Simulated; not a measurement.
A plane-wave DFT run (scalar-relativistic PAW potentials unless the input names others): input and command.

```yaml
crystal:
  lattice:
    - [5.3151712751, 0.0, 0.0]
    - [0.0, 5.3151712751, 0.0]
    - [0.0, 0.0, 3.3171580343]
  atoms:
    - { symbol: Mg, position: [0.5, 0.5, 0.5] }
    - { symbol: Cd, position: [0.0, 0.0, 0.0] }
    - { symbol: Te, position: [0.0, 0.5, 0.2599250942] }
    - { symbol: Te, position: [0.5, 0.0, 0.7400749058] }
basis:
  ecutwfc: 420
kpoints:
  mp_grid: { grid: [6, 6, 6], kspacing: 0.3 }
hamiltonian:
  xc: pbe
scf:
  occupations: { method: gaussian, width: 0.02 }
  max_iter: 75
output:
  forces: true
  eigenvalues: true
  stress: true
```

```bash
dft run input.yaml --threads 1 --pin off --max-ram 2560MiB --backend cpu --events-out ev --progress --plain --runs-dir out
```

Question: What is wrong with this input?

Answer: The program refuses it, because of a mesh typed together with a spacing (kpoints.mp_grid.kspacing: not typed → 0.3). Without that key it is accepted.

Abridged log:
```
Error: invalid value for `kpoints.mp_grid.kspacing`: mutually exclusive with `grid` — set one or the other
```